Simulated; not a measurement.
What moves the field gradients of ZrO2?

Cell of run 1: a structure deposited in the COD, taken as it stands.

Space group P2_1/c (No. 14); a = 5.1505, b = 5.2116, c = 5.3173 Å, β = 99.23°.

```csv
site,Wyckoff,site symmetry,x,y,z
Zr,4e,1,0.2754,0.0395,0.2083
O5,4e,1,0.0700,0.3317,0.3447
O9,4e,1,0.4496,0.7569,0.4792
```

One atom of each set is listed.

Relaxed positions (PBE, cell held):

Zr (0.2766, 0.0423, 0.2097)
O5 (0.0705, 0.3363, 0.3412)
O9 (0.4483, 0.7577, 0.4791)

All runs are DFT with the program (plane waves and PAW, scalar-relativistic unless spin–orbit coupling is named, Γ-centred meshes, Fermi–Dirac smearing where given) in this cell.

Run 1: PBE, gradients read without the response of the cores, atoms as given; 420 eV, 5×5×5 k-points, smearing 0.02 eV.
Run 2: PBE, gradients read without the response of the cores, atoms relaxed; 420 eV, 5×5×5 k-points, smearing 0.02 eV.
Run 3: r2SCAN, gradients read without the response of the cores, at the relaxed atoms; 500 eV, 5×5×5 k-points, smearing 0.02 eV.

| run | Zr V_zz (η) | O5 V_zz (η) | O9 V_zz (η) |
| --- | --- | --- | --- |
| 1 | 5.23 (0.22) | 1.18 (0.48) | 1.06 (0.65) |
| 2 | ? | ? | ? |
| 3 | 5.50 (0.10) | 1.08 (0.85) | 1.16 (0.82) |

V_zz in 10²¹ V/m².

(1) Estimate the row of run 2.

Results:

(1) Zr: 5.48 (0.11); O5: 1.11 (0.79); O9: 1.12 (0.79). It lies nearest to run 3, from whose tensors on these sites it differs by 0.09 at most (largest principal value of the difference, on O9). Taken one at a time, the positions of the atoms (as given or relaxed) move the tensors on these sites by up to 0.51 (largest principal value of the change, on Zr), the functional (r2SCAN with its higher cutoff) by 0.09 (O9).

Without spin–orbit coupling (the program notes it for Zr) the gradients can shift by some per cent, and by up to a factor of two, as the program warns.

Time and hardware: 3 timed runs behind this (inputs of 12 atoms) took 12 to 43 s of wall time each, on one thread of AMD EPYC 9R14 (Zen 4). Launch command: `dft run input.yaml --threads 1 --pin off --max-ram 3072MiB --backend cpu --events-out ev --progress --plain --runs-dir out`. The hosts were shared, so the times are rough. The program was a development build.
